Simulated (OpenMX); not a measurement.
# AlAs (F-43m) in OpenMX: a series of runs, part 2 of 2

OpenMX 3.8.5.

## Step 3: Single point, LDA, 22.67 Å³/atom

File AlAs.dat:

```
System.CurrrentDirectory             ./
System.Name                          AlAs
DATA.PATH                            ./DFT_DATA13
level.of.stdout                      1
level.of.fileout                     0
Species.Number                       2
<Definition.of.Atomic.Species
  As  As7.0-s3p2d2           As_CA13
  Al  Al7.0-s2p2d1           Al_CA13
Definition.of.Atomic.Species>

Atoms.Number                         2
Atoms.SpeciesAndCoordinates.Unit     FRAC
<Atoms.SpeciesAndCoordinates
    1  As    0.7500000000    0.7500000000    0.7500000000   7.500  7.500
    2  Al    0.0000000000    0.0000000000    0.0000000000   1.500  1.500
Atoms.SpeciesAndCoordinates>

Atoms.UnitVectors.Unit               Ang
<Atoms.UnitVectors
     0.0000000000    2.8304000000    2.8304000000
     2.8304000000    0.0000000000    2.8304000000
     2.8304000000    2.8304000000    0.0000000000
Atoms.UnitVectors>

scf.XcType                           LDA
scf.SpinPolarization                 off
scf.ElectronicTemperature            580.226
scf.energycutoff                     500.0
scf.maxIter                          100
scf.EigenvalueSolver                 band
scf.Kgrid                            9 9 9
scf.Mixing.Type                      rmm-diisk
scf.Init.Mixing.Weight               0.05
scf.Min.Mixing.Weight                0.001
scf.Max.Mixing.Weight                0.3
scf.Mixing.History                   25
scf.Mixing.StartPulay                8
scf.criterion                        1.0e-8
MD.Type                              nomd
```

Potentials or basis: OpenMX 2013 LDA set, As7.0-s3p2d2, Al7.0-s2p2d1, fixed grid of 45 × 45 × 45 points.

The run is started by

```bash
openmx AlAs.dat -nt 1 > AlAs.std
```

The run converged. Its results:

| Property | Result |
| --- | --- |
| Free energy | -2951.4165 eV |
| Band gap on the k mesh | 1.51 eV, indirect (least direct gap 2.06 eV) |
| Mulliken charges | As -0.78; Al +0.78 e |

Caveat: the basis has few d functions beyond the semicore shells, which can make volumes several per cent too large; Mulliken charges move with the basis; an odd mesh through Γ misses points on the zone boundary, where band edges often lie; the basis of atomic orbitals isn't converged, which shifts pressures, moduli and gaps.

## Step 4: Single point, LDA, 22.22 Å³/atom (volume scaled by 0.98)

AlAs.dat, as its differences from that of step 3:

```diff
@@ -20,5 +20,5 @@
 <Atoms.UnitVectors
-     0.0000000000    2.8304000000    2.8304000000
-     2.8304000000    0.0000000000    2.8304000000
-     2.8304000000    2.8304000000    0.0000000000
+     0.0000000000    2.8114034545    2.8114034545
+     2.8114034545    0.0000000000    2.8114034545
+     2.8114034545    2.8114034545    0.0000000000
 Atoms.UnitVectors>
@@ -28,3 +28,2 @@
 scf.ElectronicTemperature            580.226
-scf.energycutoff                     500.0
 scf.maxIter                          100
@@ -40 +39,3 @@
 MD.Type                              nomd
+scf.Ngrid                            45 45 45
+scf.energycutoff                     500.0
```

The run is started by

```bash
openmx AlAs.dat -nt 1 > AlAs.std
```

Hardware: 1 thread of Arm Neoverse V1, shared host.

Results (log left out):

```yaml
Free_energy: -2951.4159 eV
Band_gap_on_the_k_mesh: 1.47 eV, indirect (least direct gap 2.24 eV)
Mulliken_charges: As -0.80; Al +0.80 e
```

Caveat: the basis has few d functions beyond the semicore shells, which can make volumes several per cent too large; Mulliken charges move with the basis; an odd mesh through Γ misses points on the zone boundary, where band edges often lie; the basis of atomic orbitals isn't converged, which shifts pressures, moduli and gaps.

## Step 5: Single point, LDA, 23.13 Å³/atom (volume scaled by 1.02)

AlAs.dat, as its differences from that of step 4:

```diff
@@ -20,5 +20,5 @@
 <Atoms.UnitVectors
-     0.0000000000    2.8114034545    2.8114034545
-     2.8114034545    0.0000000000    2.8114034545
-     2.8114034545    2.8114034545    0.0000000000
+     0.0000000000    2.8491449171    2.8491449171
+     2.8491449171    0.0000000000    2.8491449171
+     2.8491449171    2.8491449171    0.0000000000
 Atoms.UnitVectors>
```

The run is started by

```bash
openmx AlAs.dat -nt 1 > AlAs.std
```

Results (log left out):

| Property | Result |
| --- | --- |
| Free energy | -2951.4089 eV |
| Band gap on the k mesh | 1.54 eV, indirect (least direct gap 1.89 eV) |
| Mulliken charges | As -0.77; Al +0.77 e |

Caveat: the basis has few d functions beyond the semicore shells, which can make volumes several per cent too large; Mulliken charges move with the basis; an odd mesh through Γ misses points on the zone boundary, where band edges often lie; the basis of atomic orbitals isn't converged, which shifts pressures, moduli and gaps.

## Step 6: Single point, LDA, 21.77 Å³/atom (volume scaled by 0.96)

AlAs.dat, as its differences from that of step 5:

```diff
@@ -20,5 +20,5 @@
 <Atoms.UnitVectors
-     0.0000000000    2.8491449171    2.8491449171
-     2.8491449171    0.0000000000    2.8491449171
-     2.8491449171    2.8491449171    0.0000000000
+     0.0000000000    2.7921466621    2.7921466621
+     2.7921466621    0.0000000000    2.7921466621
+     2.7921466621    2.7921466621    0.0000000000
 Atoms.UnitVectors>
```

Potentials or basis: OpenMX 2013 LDA set, As7.0-s3p2d2, Al7.0-s2p2d1, fixed grid of 45 × 45 × 45 points.

The run is started by

```bash
openmx AlAs.dat -nt 1 > AlAs.std
```

The run converged. Its results:

```yaml
Free_energy: -2951.4065 eV
Band_gap_on_the_k_mesh: 1.43 eV, indirect (least direct gap 2.42 eV)
Mulliken_charges: As -0.81; Al +0.81 e
```

Caveat: the basis has few d functions beyond the semicore shells, which can make volumes several per cent too large; Mulliken charges move with the basis; an odd mesh through Γ misses points on the zone boundary, where band edges often lie; the basis of atomic orbitals isn't converged, which shifts pressures, moduli and gaps.

## Step 7: Single point, LDA, 23.58 Å³/atom (volume scaled by 1.04)

AlAs.dat, as its differences from that of step 6:

```diff
@@ -20,5 +20,5 @@
 <Atoms.UnitVectors
-     0.0000000000    2.7921466621    2.7921466621
-     2.7921466621    0.0000000000    2.7921466621
-     2.7921466621    2.7921466621    0.0000000000
+     0.0000000000    2.8676463766    2.8676463766
+     2.8676463766    0.0000000000    2.8676463766
+     2.8676463766    2.8676463766    0.0000000000
 Atoms.UnitVectors>
```

The run is started by

```bash
openmx AlAs.dat -nt 1 > AlAs.std
```

Hardware: 1 thread of Arm Neoverse V1, shared host.

It converged, with:

* Free energy: -2951.3936 eV
* Band gap on the k mesh: 1.58 eV, indirect (least direct gap 1.72 eV)
* Mulliken charges: As -0.76; Al +0.76 e

Caveat: the basis has few d functions beyond the semicore shells, which can make volumes several per cent too large; Mulliken charges move with the basis; an odd mesh through Γ misses points on the zone boundary, where band edges often lie; the basis of atomic orbitals isn't converged, which shifts pressures, moduli and gaps.

## Step 8: Single point, LDA, 21.31 Å³/atom (volume scaled by 0.94)

AlAs.dat, as its differences from that of step 7:

```diff
@@ -20,5 +20,5 @@
 <Atoms.UnitVectors
-     0.0000000000    2.8676463766    2.8676463766
-     2.8676463766    0.0000000000    2.8676463766
-     2.8676463766    2.8676463766    0.0000000000
+     0.0000000000    2.7726205221    2.7726205221
+     2.7726205221    0.0000000000    2.7726205221
+     2.7726205221    2.7726205221    0.0000000000
 Atoms.UnitVectors>
```

The run is started by

```bash
openmx AlAs.dat -nt 1 > AlAs.std
```

The run converged. Its results:

```
Free energy            : -2951.3865 eV
Band gap on the k mesh : 1.40 eV, indirect (least direct gap 2.61 eV)
Mulliken charges       : As -0.83; Al +0.83 e
```

Caveat: the basis has few d functions beyond the semicore shells, which can make volumes several per cent too large; Mulliken charges move with the basis; an odd mesh through Γ misses points on the zone boundary, where band edges often lie; the basis of atomic orbitals isn't converged, which shifts pressures, moduli and gaps.

## Step 9: Single point, LDA, 24.04 Å³/atom (volume scaled by 1.06)

AlAs.dat, as its differences from that of step 8:

```diff
@@ -20,5 +20,5 @@
 <Atoms.UnitVectors
-     0.0000000000    2.7726205221    2.7726205221
-     2.7726205221    0.0000000000    2.7726205221
-     2.7726205221    2.7726205221    0.0000000000
+     0.0000000000    2.8859121326    2.8859121326
+     2.8859121326    0.0000000000    2.8859121326
+     2.8859121326    2.8859121326    0.0000000000
 Atoms.UnitVectors>
```

Potentials or basis: OpenMX 2013 LDA set, As7.0-s3p2d2, Al7.0-s2p2d1, fixed grid of 45 × 45 × 45 points.

The run is started by

```bash
openmx AlAs.dat -nt 1 > AlAs.std
```

The run converged. Its results:

- Free energy: -2951.3719 eV
- Band gap on the k mesh: 1.56 eV, direct
- Mulliken charges: As -0.74; Al +0.74 e

Caveat: the basis has few d functions beyond the semicore shells, which can make volumes several per cent too large; Mulliken charges move with the basis; an odd mesh through Γ misses points on the zone boundary, where band edges often lie; the basis of atomic orbitals isn't converged, which shifts pressures, moduli and gaps.

## Step 10: Equation of state, LDA

Potentials or basis: OpenMX 2013 LDA set, As7.0-s3p2d2, Al7.0-s2p2d1, fixed grid of 45 × 45 × 45 points.

This step only gathers the single runs of the series.

What came out:

* Equilibrium volume: 22.47 Å³/atom
* Bulk modulus: 76 GPa
* Pressure derivative of the bulk modulus: 4.3 (rough: it moves with the points fitted)

Energy against volume, from the lowest point:
```csv
volume (Å³/atom),energy (meV/atom)
21.314,15.01
21.768,5.00
22.221,0.28
22.675,0.00
23.128,3.80
23.582,11.43
24.035,22.32
```

Caveat: the basis has few d functions beyond the semicore shells, which can make volumes several per cent too large; volumes in these bases differ from converged ones by about 1 %, for some elements by several; the basis of atomic orbitals isn't converged, which shifts pressures, moduli and gaps. Zero-point motion and thermal expansion aren't in these numbers.
